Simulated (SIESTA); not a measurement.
Crystal: TlCl.

```
Tl Cl
1.0
     3.83400    0.00000    0.00000
     0.00000    3.83400    0.00000
     0.00000    0.00000    3.83400
Tl Cl
1 1
Direct
  0.00000 0.00000 0.00000
  0.50000 0.50000 0.50000
```

Base run:

| Quantity | Value |
| --- | --- |
| Program | SIESTA 5.4.2 |
| Functional | RPBE |
| Potentials or basis | PseudoDojo 0.4 standard (PBE files) |
| Basis | DZP (energy shift 0.003 Ry; two zetas on semicore shells) |
| Grid cutoff | 800 Ry |
| Energy shift | 0.003 Ry |
| k mesh | 7 × 7 × 7 |
| Occupations | fermi-dirac, width 0.05 eV |
| Spin | no spin polarisation |

Its results: pressure 3.3 GPa.

Q: After a change of settings the same cell gave: pressure 1.2 GPa. Which change was it?
A. functional from RPBE to PBE
B. functional from RPBE to WC; potentials or basis from PseudoDojo 0.4 standard (PBE files) to PseudoDojo 0.4 standard (PBEsol files)
C. functional from RPBE to revPBE
D. functional from RPBE to BLYP

A: A.

PBE binds more tightly than RPBE, so the same cell stands under less pressure.

Caveats: the basis of atomic orbitals isn't converged, which shifts pressures, moduli and gaps; the potentials were made for another functional, which shifts forces and pressure (some runs).

Timing: 9 timed runs behind this (inputs of 2 atoms) took 54 to 57 s of wall time each (median 56 s), on one thread of Arm Neoverse V2. Of these: PBE band structure, 56 s; BLYP band structure, 56 s; WC band structure, 56 s; PBEsol band structure, 56 s; revPBE band structure, 56 s; RPBE band structure, 56 s. This isn't a like-for-like benchmark. The hosts were shared, so the times are rough.
